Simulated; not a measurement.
Runs of the program on Hf. The structure is cubic, space group Fm-3m (No. 225). Conventional cell: a = 4.440 Å, b = 4.440 Å, c = 4.440 Å, α = 90.00°, β = 90.00°, γ = 90.00°. Hf (site symmetry m-3m) has 12 Hf at 3.14 Å as nearest neighbours. This isn't the form of Hf at room conditions, which is hcp.

```csv
task,level,potentials or basis,spin,U,fixed moment (μB),cell,k mesh,cutoff (eV),smearing,start of the occupations,double counting,hubbard projectors,scf mixing algorithm,scf mixing beta,basis error allowed,other keys,mesh quality,gap on the mesh (eV),pressure (GPa)
single point,LDA,"all-electron LAPW, scalar-relativistic","collinear, random start",-,1.0,as given,10 × 10 × 10,211,gaussian 0.05 eV,-,-,-,-,-,0.001 eV/atom,-,not flagged,-,-2.8
single point,PBE,"all-electron LAPW, scalar-relativistic",off,-,-,as given,6 × 6 × 6,185,fermi-dirac 0.03 eV,-,-,-,-,-,0.003 eV/atom,-,coarse,none,(a)
atomic charges,LDA+U,"all-electron LAPW, scalar-relativistic","collinear, ferromagnetic start",Hf d U = 6.2 eV,1.0,cell squeezed,10 × 10 × 10,192,fermi-dirac 0.15 eV,low_spin,amf,atomic,-,-,0.003 eV/atom,hamiltonian.pseudopotentials.lapw.basis_error = 0.003,not flagged,-,9.1
density of states,r2SCAN+U,"all-electron LAPW, inner shells corrected to Dirac's equation",off,Hf d U = 5.3 eV,-,cell strained at random,10 × 10 × 10,216,tetrahedron,auto,fll,ortho-atomic,anderson,0.5,0.001 eV/atom,scf.mixing.algorithm = anderson; scf.mixing.beta = 0.5; …,not flagged,none,13.4
```

Task: Estimate the missing entries.

Result: (a) 3.0.

Caveats: some runs use coarse meshes; the total moment is fixed, so each spin has its own Fermi level (some runs); U is the effective U less J, on atomic orbitals that reach past the spheres (some runs); the U is typed as a test and isn't derived for this compound (some runs); the program warned that the printed levels may be off, so bands, gaps and densities of states are rough (some runs); U without spin polarisation on a metal has little footing (some runs); with tetrahedron occupations forces and stress needn't match the slope of the energy (some runs).

A k mesh can miss the band edges, and the runs leave out spin-orbit coupling on Hf.

A gap of «none» marks a metal or a gap under the smearing width.

Timing: 4 timed runs behind this needed 3.6 to 70 s of wall time each, on one thread of Intel Xeon 6975P-C (Granite Rapids) or Intel Xeon Platinum 8175M (Skylake/Cascade Lake). Of these: PBE single point, 3.6 s; LDA single point, 7.2 s. Launch command: `dft run input.yaml --threads 1 --pin off --max-ram 2560MiB --backend cpu --events-out ev --progress --plain --runs-dir out`. The times give a sense of scale, and aren't a controlled comparison. The hosts were shared with other jobs. The program was a development build.
